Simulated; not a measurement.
## Stress against strain in TiS2

```xyz
3
Lattice="3.4120 0.0000 0.0000 -1.7060 2.9549 0.0000 0.0000 0.0000 5.6950" Properties=species:S:1:pos:R:3 pbc="T T T"
Ti    0.0000    0.0000    0.0000
S     0.0000    1.9699    1.4238
S     1.7060    0.9850    4.2713
```

Atoms are numbered in the order listed.

The cell is COD entry 1537865, as deposited and not checked against the literature; nothing was relaxed. It is an old determination, and later ones may differ.

All numbers below come from DFT, PBE, all-electron LAPW, scalar-relativistic.

Numerical set-up: a Γ-centred 14×14×7 k mesh, Fermi–Dirac smearing of 0.05 eV, basis error target 1 meV/atom, no spin polarisation.

The strain is applied along the Cartesian axes of the cell as listed (the other components stay zero). Fractional coordinates are held (clamped ions).

σ is the change of stress from the unstrained cell, whose pressure is 0.41 GPa (positive in compression); in σ tension is positive, so slopes are stress–strain coefficients at that pressure. In a metal the k mesh adds noise.

Only quantities that a quadratic follows smoothly over the whole series are listed; rougher ones are left out.

```tsv
εzz	σzz (GPa)	σxx (GPa)
-0.0300	-4.70	-2.28
-0.0200	-3.07	-1.48
-0.0100	-1.51	-0.72
0.0000	0.00	0.00
0.0200	2.90	1.30
0.0300	4.30	1.88
```

Q: Fit the series and read off the stiffness at zero strain.

A: Least-squares fits y = p0 + p1 x + p2 x² to the rows give σzz (GPa): p1 = 150, p2 = -230; σxx (GPa): p1 = 69.4, p2 = -220. So C33 = 150 GPa and C13 = 69 GPa, for these axes.

Q: One run, at εzz = 0.0100, is withheld. Predict its row.

A: The fits give 1.48, 0.67; the run gave 1.47, 0.67.

Cost: 7 timed runs behind this (inputs of 3 atoms) took 23 to 48 s of wall time each (median 26 s), on one thread of Intel Xeon 6975P-C (Granite Rapids), where recorded. Some hosts were shared, so the times are rough. The program was a development build.
